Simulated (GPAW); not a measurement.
Crystal: MnAu.

```
Au Mn
1.0
     3.18872    0.00000    0.00000
     0.00000    3.18872    0.00000
     0.00000    0.00000    3.30986
Au Mn
1 1
Direct
  0.00000 0.00000 0.00000
  0.50000 0.50000 0.50000
```

The cell comes from a database or a generator and needn't be the stable form of this composition.

- Program: GPAW 26.7.0
- Task: single point
- Functional: PBE
- Potentials or basis: GPAW PAW data sets (gpaw-data 1.2.1)
- Cutoff: 600 eV
- Basis: pw
- k mesh: 8 × 8 × 8
- Occupations: fermi-dirac, width 0.05 eV
- Spin: collinear spin, ferromagnetic start
- Starting moments: [0.0, 4.0] μB

On this cell: pressure -1.0 GPa; largest force under 0.003 eV/Å; net moment 4.08 μB per cell; site moments Au +0.06; Mn +3.80 μB; band gap on the k mesh none (metal or under the smearing width).

The same run follows on a disturbed copy (atoms moved at random, drawn with an rms of 0.05 Å):

```
CELL_PARAMETERS angstrom
3.18872 0.00000 0.00000
0.00000 3.18872 0.00000
0.00000 0.00000 3.30986
ATOMIC_POSITIONS crystal
Au 0.98159 0.99356 0.01002
Mn 0.49892 0.50159 0.50343
```

What changes?

The energy (extrapolated to zero smearing) moves by +4.1 meV/atom; pressure -0.8 GPa; largest force 0.255 eV/Å; net moment 4.08 μB per cell; site moments Au +0.06; Mn +3.80 μB; band gap on the k mesh none (metal or under the smearing width).

Forces on the atoms (eV/Å):
```
Au   0.215  0.100 -0.093
Mn  -0.215 -0.100  0.093
```

Stress tensor (GPa, compression positive):
```
-0.61  0.11 -0.10
 0.11 -0.52 -0.05
-0.10 -0.05 -1.32
```

Caveats: with these Cu and Au data sets, volumes or pressures lay over 1.5 % or 2 GPa off other programs in two to four cells of ten.

Run times: of two timed runs behind this (PBE single point; inputs of 2 atoms), the shorter took 54 s of wall time and the longer 2.9 min, on one thread of Intel Xeon Platinum 8488C (Sapphire Rapids). The hosts were shared with other jobs.
